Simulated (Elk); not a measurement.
# HfB (Fm-3m) in Elk: equation of state

Aim: energy against volume of HfB in PBE, for its equilibrium volume and stiffness.

All numbers are computed with Elk 11.2.3 (patched build); they aren't measurements. Logs are shortened: lines on timing, memory, paths and dates and some standing lists are left out, and cuts for length are marked.

## (1) The crystal as given

Symmetry: Fm-3m, No. 225, cubic system. Conventional cell: a = 4.620 Å, b = 4.620 Å, c = 4.620 Å, α = 90.00°, β = 90.00°, γ = 90.00°. Around Hf (site symmetry m-3m) lie 6 B at 2.31 Å. B (site symmetry m-3m) is surrounded by 6 Hf at 2.31 Å.

## (2) Equation of state, PBE, 11.59 Å³/atom (volume scaled by 0.94)

elk.in

```
tasks
  0

xctype
  20

rgkmax
  10.0

gmaxvr
  20.0

lmaxapw
  10

lmaxo
  8

nrmtscf
  1.5

nxlo
  2

lorbcnd
  .true.

nempty
  8

epspot
  1e-06

epsengy
  1e-05

maxscl
  120

stype
  3

swidth
  0.001837466

tforce
  .true.

sppath
  './'

avec
  0.00000000000 4.27615525476 4.27615525476
  4.27615525476 0.00000000000 4.27615525476
  4.27615525476 4.27615525476 0.00000000000

atoms
  2
  'Hf.in'
  1
  0.5000000000 0.5000000000 0.5000000000   0.000 0.000 0.000
  'B.in'
  1
  0.0000000000 0.0000000000 0.0000000000   0.000 0.000 0.000

ngridk
  10 10 10
```

Hf.in

```
 'Hf'                                       : spsymb
 'hafnium'                                  : spname
  -72.0000                                  : spzn
   325367.3659                              : spmass
  0.235702E-06    2.4800    52.7922    700    : rminsp, rmt, rmaxsp, nrmt
  21                                        : nstsp
   1   0   1   2.00000  T                   : nsp, lsp, ksp, occsp, spcore
   2   0   1   2.00000  T
   2   1   1   2.00000  T
   2   1   2   4.00000  T
   3   0   1   2.00000  T
   3   1   1   2.00000  T
   3   1   2   4.00000  T
   3   2   2   4.00000  T
   3   2   3   6.00000  T
   4   0   1   2.00000  T
   4   1   1   2.00000  T
   4   1   2   4.00000  T
   4   2   2   4.00000  T
   4   2   3   6.00000  T
   4   3   3   6.00000  F
   4   3   4   8.00000  F
   5   0   1   2.00000  F
   5   1   1   2.00000  F
   5   1   2   4.00000  F
   5   2   2   2.00000  F
   6   0   1   2.00000  F
   1                                        : apword
    0.1500   0  F                           : apwe0, apwdm, apwve
   0                                        : nlx
   7                                        : nlorb
   0   2                                    : lorbl, lorbord
    0.1500   0  F                           : lorbe0, lorbdm, lorbve
    0.1500   1  F
   1   2                                    : lorbl, lorbord
    0.1500   0  F                           : lorbe0, lorbdm, lorbve
    0.1500   1  F
   2   2                                    : lorbl, lorbord
    0.1500   0  F                           : lorbe0, lorbdm, lorbve
    0.1500   1  F
   3   2                                    : lorbl, lorbord
    0.1500   0  F                           : lorbe0, lorbdm, lorbve
    0.1500   1  F
   3   2                                    : lorbl, lorbord
    0.1500   0  F                           : lorbe0, lorbdm, lorbve
   -0.5852   0  T
   0   2                                    : lorbl, lorbord
    0.1500   0  F                           : lorbe0, lorbdm, lorbve
   -2.4529   0  T
   1   2                                    : lorbl, lorbord
    0.1500   0  F                           : lorbe0, lorbdm, lorbve
   -1.2221   0  T
```

B.in

```
 'B'                                        : spsymb
 'boron'                                    : spname
  -5.00000                                  : spzn
   19707.24742                              : spmass
  0.894427E-06    1.5900    45.4840    300    : rminsp, rmt, rmaxsp, nrmt
   3                                        : nstsp
   1   0   1   2.00000  T                   : nsp, lsp, ksp, occsp, spcore
   2   0   1   2.00000  F
   2   1   1   1.00000  F
   1                                        : apword
    0.1500   0  F                           : apwe0, apwdm, apwve
   0                                        : nlx
   2                                        : nlorb
   0   2                                    : lorbl, lorbord
    0.1500   0  F                           : lorbe0, lorbdm, lorbve
    0.1500   1  F
   1   2                                    : lorbl, lorbord
    0.1500   0  F                           : lorbe0, lorbdm, lorbve
    0.1500   1  F
```

Potentials or basis: APW+lo converged.

Run with:

```console
$ OMP_NUM_THREADS=4 elk
```

INFO.OUT:

```text
┌─────────────────────────┐
│ Elk code version 11.2.3 │
└─────────────────────────┘

All units are atomic (Hartree, Bohr, etc.)

┌─────────────────────────────────────────────────┐
│ Ground-state run starting from atomic densities │
└─────────────────────────────────────────────────┘

Lattice vectors :
   0.000000000       4.276155255       4.276155255
   4.276155255       0.000000000       4.276155255
   4.276155255       4.276155255       0.000000000

Reciprocal lattice vectors :
 -0.7346769391      0.7346769391      0.7346769391
  0.7346769391     -0.7346769391      0.7346769391
  0.7346769391      0.7346769391     -0.7346769391

Unit cell volume      :    156.3833060
Brillouin zone volume :    1.586168113

Muffin-tin inner radius fraction :   0.1000000000E-01

Nuclei treated as point charges

Species : 1 (Hf)
 parameters loaded from : Hf.in
 name : hafnium
 nuclear charge    :   -72.00000000
 electronic charge :    72.00000000
 atomic mass :    325367.3659
 muffin-tin radius :    2.480000000
 number of radial points in muffin-tin :   1049
 inner part over the whole radius :   0.9871890292E-02
 number on inner part of muffin-tin    :    757
 approximate nuclear radius :   0.1000320365E-03
 number of mesh points to nuclear radius :    409
 atomic positions (lattice), magnetic fields (Cartesian) :
  1 :   0.00000000  0.00000000  0.00000000    0.00000000  0.00000000  0.00000000

Species : 2 (B)
 parameters loaded from : B.in
 name : boron
 nuclear charge    :   -5.000000000
 electronic charge :    5.000000000
 atomic mass :    19707.24742
 muffin-tin radius :    1.590000000
 number of radial points in muffin-tin :    449
 inner part over the whole radius :   0.9815053285E-02
 number on inner part of muffin-tin    :    309
 approximate nuclear radius :   0.4534157419E-04
 number of mesh points to nuclear radius :    132
 atomic positions (lattice), magnetic fields (Cartesian) :
  1 :   0.50000000  0.50000000  0.50000000    0.00000000  0.00000000  0.00000000

Total number of atoms per unit cell :    2
Total muffin-tin volume :    80.72917550
 ratio of muffin-tin to unit cell volume :   0.5162263004

Spin treatment :
 spin-unpolarised

Number of Bravais lattice symmetries :   48
Number of crystal symmetries         :   48
Crystal has inversion symmetry
Real symmetric eigensolver will be used

k-point grid :     10    10    10
k-point offset :    0.000000000       0.000000000       0.000000000
k-point set is reduced with full crystal symmetry group
Total number of k-points :       47

Muffin-tin radius times maximum |G+k| :    10.00000000
 using average radius
Maximum |G+k| for APW functions       :    4.914004914
Maximum (1/2)|G+k|²                   :    12.07372215
Maximum |G| for potential and density :    20.00000000
Constant for pseudocharge density :   12
 order of it for each species :   19  19
 order of it for pair densities of each species (exact exchange by exxq0 0: 21) :   19  12
Radial integration step length :    1

G-vector grid sizes :     40    40    40
Number of G-vectors :    21187

Maximum angular momentum used for
 APW functions            :   10
 outer part of muffin-tin :    8
 inner part of muffin-tin :    2

Total nuclear charge    :   -77.00000000
Total core charge       :    48.00000000
Total valence charge    :    29.00000000
Total excess charge     :    0.000000000
Total electronic charge :    77.00000000

Effective Wigner radius, rₛ :   0.7856039984

Number of empty states         :     16
Total number of valence states :     31
Total number of core states    :     48

Conduction state local-orbitals added automatically
Third-order local-orbitals added for an l without core states : F
Total number of local-orbitals :    225

Exchange-correlation functional :     20     0     0
 Perdew-Burke-Ernzerhof, Phys. Rev. Lett. 77, 3865 (1996)
 gradient requirement :    1
 generalised gradient approximation (GGA)
[... 18 lines left out ...]

Energies :
 Fermi                       :     0.25847624441772
 sum of occupied eigenvalues :     -9236.7463177455
 electron kinetic            :      16907.120651330
 core electron kinetic       :      16371.517936677
 Coulomb                     :     -31716.591715065
 Coulomb potential           :     -25743.076163978
 nuclear-nuclear             :     -1442.1339235633
 electron-nuclear            :     -34831.379946583
 Madelung                    :     -18845.053633077
 xc potential                :     -400.79080509796
 exchange                    :     -309.29661529598
 correlation                 :     -4.5233783499773
 electron entropic           :    -0.22637546775545E-03
 total energy                :     -15123.291283757

Density of states at Fermi energy :    18.54485021
 (states/Hartree/unit cell)

Estimated indirect band gap :   0.6717922275E-02
 from k-point 42 to k-point 9
Estimated direct band gap   :   0.1587633453E-01
 at k-point 14

Charges :
 core                        :    48.00000000
 valence                     :    29.00000000
 interstitial                :    3.328608823
 muffin-tins (core leakage)
  species : 1 (Hf)
   atom 1                    :    69.70857667     (  0.3190025950E-05)
  species : 2 (B)
   atom 1                    :    3.962814510     (  0.2902301165E-03)
 total in muffin-tins        :    73.67139118
 total calculated charge     :    76.99964715
 total charge                :    77.00000000
 error                       :   0.3528489581E-03

┌─────────────────┐
│ Loop number : 2 │
└─────────────────┘

Energies :
 Fermi                       :     0.26051287540992
 sum of occupied eigenvalues :     -9236.8251289413
 electron kinetic            :      16906.875036490
 core electron kinetic       :      16371.146865609
 Coulomb                     :     -31716.877523311
 Coulomb potential           :     -25742.791057517
 nuclear-nuclear             :     -1442.1339235633
 electron-nuclear            :     -34832.231354353
 Madelung                    :     -18845.481994553
 xc potential                :     -400.90910791478
 exchange                    :     -309.30945171913
 correlation                 :     -4.5237365637700
 electron entropic           :    -0.22864509904048E-03
 total energy                :     -15123.835903749

Density of states at Fermi energy :    18.81346472
 (states/Hartree/unit cell)

Estimated indirect band gap :   0.6657131632E-02
 from k-point 42 to k-point 9
Estimated direct band gap   :   0.1563588648E-01
 at k-point 14

Charges :
 core                        :    48.00000000
 valence                     :    29.00000000
 interstitial                :    3.328340783
 muffin-tins (core leakage)
  species : 1 (Hf)
   atom 1                    :    69.71673489     (  0.3180407816E-05)
  species : 2 (B)
   atom 1                    :    3.954924331     (  0.2905431673E-03)
 total in muffin-tins        :    73.67165922
 total calculated charge     :    76.99964856
 total charge                :    77.00000000
 error                       :   0.3514434323E-03

RMS change in Kohn-Sham potential (target) :    2.277067270     (  0.1000000000E-05)
Absolute change in total energy (target)   :   0.5446199926     (  0.1000000000E-04)

[... 14 loops left out; their totals and residuals stand in TOTENERGY.OUT and RMSDVS.OUT ...]

┌──────────────────┐
│ Loop number : 17 │
└──────────────────┘

Energies :
 Fermi                       :     0.46120792482925
 sum of occupied eigenvalues :     -9228.5102643122
 electron kinetic            :      16914.520292344
 core electron kinetic       :      16371.615070556
 Coulomb                     :     -31723.055735997
 Coulomb potential           :     -25732.154496477
 nuclear-nuclear             :     -1442.1339235633
 electron-nuclear            :     -34854.718860516
 Madelung                    :     -18856.978487759
 xc potential                :     -410.87606017867
 exchange                    :     -309.61963562533
 correlation                 :     -4.5371753383569
 electron entropic           :    -0.29645127980952E-03
 total energy                :     -15122.692551069

Density of states at Fermi energy :    25.81727431
 (states/Hartree/unit cell)

Estimated indirect band gap :   0.3570974656E-02
 from k-point 14 to k-point 37
Estimated direct band gap   :   0.2414696645E-01
 at k-point 32

Charges :
 core                        :    48.00000000
 valence                     :    29.00000000
 interstitial                :    3.306245668
 muffin-tins (core leakage)
  species : 1 (Hf)
   atom 1                    :    70.08543341     (  0.2918884604E-05)
  species : 2 (B)
   atom 1                    :    3.608320925     (  0.2998836837E-03)
 total in muffin-tins        :    73.69375433
 total calculated charge     :    76.99968411
 total charge                :    77.00000000
 error                       :   0.3158894784E-03

RMS change in Kohn-Sham potential (target) :   0.2598504123E-07 (  0.1000000000E-05)
Absolute change in total energy (target)   :   0.6435051546E-05 (  0.1000000000E-04)

Convergence targets achieved

┌──────────────────┐
│ Loop number : 18 │
└──────────────────┘

Energies :
 Fermi                       :     0.46120793646470
 sum of occupied eigenvalues :     -9228.5102640162
 electron kinetic            :      16914.520293287
 core electron kinetic       :      16371.615071001
 Coulomb                     :     -31723.055736927
 Coulomb potential           :     -25732.154496653
 nuclear-nuclear             :     -1442.1339235633
 electron-nuclear            :     -34854.718862156
 Madelung                    :     -18856.978488601
 xc potential                :     -410.87606065012
 exchange                    :     -309.61963564818
 correlation                 :     -4.5371753384136
 electron entropic           :    -0.29645127816384E-03
 total energy                :     -15122.692551079

Density of states at Fermi energy :    25.81727410
 (states/Hartree/unit cell)

Estimated indirect band gap :   0.3570974737E-02
 from k-point 14 to k-point 37
Estimated direct band gap   :   0.2414696647E-01
 at k-point 32

Charges :
 core                        :    48.00000000
 valence                     :    29.00000000
 interstitial                :    3.306245667
 muffin-tins (core leakage)
  species : 1 (Hf)
   atom 1                    :    70.08543341     (  0.2918886373E-05)
  species : 2 (B)
   atom 1                    :    3.608320922     (  0.2998836834E-03)
 total in muffin-tins        :    73.69375433
 total calculated charge     :    76.99968411
 total charge                :    77.00000000
 error                       :   0.3158894787E-03

┌──────────────────────────────┐
│ Self-consistent loop stopped │
└──────────────────────────────┘

Warning : core states of species 2 leak from the muffin-tin :   0.2998836834E-03

Wrote STATE.OUT

Warning : forces can be off the total's slope at a low rgkmax or by a GGA

Forces :
 species :    1 (Hf)
  atom :    1
   Hellmann-Feynman          :    -0.00000000    0.00000000    0.00000000
   IBS                       :     0.00000000   -0.00000000   -0.00000000
   total force               :     0.00000000   -0.00000000    0.00000000
   total magnitude           :     0.00000000
 species :    2 (B)
  atom :    1
   Hellmann-Feynman          :     0.00000000    0.00000000   -0.00000000
   IBS                       :    -0.00000000   -0.00000000    0.00000000
   total force               :    -0.00000000    0.00000000   -0.00000000
   total magnitude           :     0.00000000
```

Run time: 22 s. Hardware: 4 threads of AMD EPYC 9R14 (Zen 4), shared host; peak memory 0.23 GiB.

Results:

- Free energy: -411509.4281 eV
- Band gap on the k mesh: none (metal or under the smearing width)
- Density of states at the Fermi level: 0.95 states/eV per cell

Caveat: some core charge leaks from the spheres.

[end of part 1 of 2]
